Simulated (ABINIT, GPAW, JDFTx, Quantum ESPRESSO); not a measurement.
BiClO: band gap by level of theory

```yaml
crystal:
  lattice:
    - [3.88551, 0.00000, 0.00000]
    - [0.00000, 3.88551, 0.00000]
    - [0.00000, 0.00000, 7.34890]
  atoms:
    - { symbol: Bi, position: [0.00000, 0.50000, 0.67096] }
    - { symbol: Bi, position: [0.50000, 0.00000, 0.32904] }
    - { symbol: Cl, position: [0.50000, 0.00000, 0.85280] }
    - { symbol: Cl, position: [0.00000, 0.50000, 0.14720] }
    - { symbol: O, position: [0.50000, 0.50000, 0.50000] }
    - { symbol: O, position: [0.00000, 0.00000, 0.50000] }
```

```csv
rung,level,program and potentials,cutoff (eV),k mesh,task,core time,chip,band gap (eV),notes
LDA,LDA,"ABINIT, JTH PAW LDA v2.0",680,4 × 4 × 2,single point,-,Arm Neoverse V1,2.57,mesh may miss the edge
GGA,PBEsol,"JDFTx, PseudoDojo-SR-PBEsol-0.4.1-standard with smoothed tails",1143,3 × 3 × 2,band structure,-,Intel Xeon 6975P-C Granite Rapids,2.51,coarse mesh; from the band path
LDA,LDA,"GPAW, the program's PAW data sets (release 1.2.1) made for this functional",800,5 × 5 × 3,band structure,-,Arm Neoverse V2,2.45,from the band path
GGA,PBEsol,"GPAW, PAW data sets generated for this functional",800,5 × 5 × 3,band structure,-,Arm Neoverse V2,(a),from the band path
LDA,LDA,"Quantum ESPRESSO, PseudoDojo 0.4.1 SR LDA standard",1143,7 × 7 × 4,band structure,11 min,Arm Neoverse V2,(b),-
meta-GGA,r2SCAN,"GPAW, GPAW PAW data sets (gpaw-data 1.2.1)",800,5 × 5 × 3,band structure,-,AMD EPYC 7R43 Zen 3,3.00,potentials made for PBE; from the band path
```

Times are single runs on shared hosts, so they are rough; meshes, cutoffs and the tasks' sizes weigh on the time. All rows: no spin polarisation. Gaps are the least found on the k mesh or the band path, and a mesh can miss the band edges. The cell comes from a database and isn't always the measured one. Meshes differ between rows, which moves values too. All levels ran on this one cell, unrelaxed unless noted. Meshes are those of the run's cell of 6 atoms unless a note names another. Runs on faulty files, with rough fits or with known faults for this quantity aren't shown. PBE isn't shown for this crystal. No row holds spin-orbit coupling.

Question: Estimate the values left out from the other rows.

Answer: (a) 2.48 eV; (b) 2.49 eV.

Quantum ESPRESSO was version 7.5.
